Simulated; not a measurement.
The system is Cs2InAgCl6.

```
Cs In Ag Cl
1.0
     0.00000    5.23450    5.23450
     5.23450    0.00000    5.23450
     5.23450    5.23450    0.00000
Cs In Ag Cl
2 1 1 6
Cartesian
  7.8517 7.8517 7.8517
  2.6172 2.6172 2.6172
  0.0000 0.0000 0.0000
  5.2345 5.2345 5.2345
  5.2345 5.2345 7.9586
  5.2345 5.2345 2.5104
  5.2345 7.9586 5.2345
  7.9586 5.2345 5.2345
  5.2345 2.5104 5.2345
  2.5104 5.2345 5.2345
```

Base run:

```yaml
Program: an electronic-structure code
Functional: PBEsol
Potentials_or_basis: built-in PAW
Cutoff: "420 eV (not typed: the program's choice for these potentials)"
k_mesh: 4 × 4 × 4
Occupations: fermi-dirac, width 0.05 eV
Spin: no spin polarisation
```

Its results: band gap on the k mesh 1.04 eV, direct; pressure -0.3 GPa; largest force 0.322 eV/Å.

Q: The run is repeated on the same cell with these changes: hubbard terms from none to Ag d U = 4 eV; hubbard projectors from none to ortho-atomic (the default). What comes out?

A: Band gap on the k mesh 1.57 eV, direct; pressure -0.1 GPa; largest force 0.212 eV/Å.

The U term pushes filled and empty states of the shell apart.

Caveats: spin-orbit coupling is left out, which moves the levels of the heavy elements; the PAW data sets come from PBE, with cores solved anew for the run's functional, which leaves a small shift of forces and pressure.

Wall-clock times with 10 atoms in the input: PBEsol single point, 3.1 s; PBEsol+U single point, 4.3 s. They ran on 4 threads of Arm Neoverse V1. Launch command: `dft run input.yaml --threads 4 --pin off --max-ram 11264MiB --backend cpu --events-out ev --progress --plain --runs-dir out`. The times give a sense of scale, and aren't a controlled comparison. The hosts were shared with other jobs. The program was a development build.
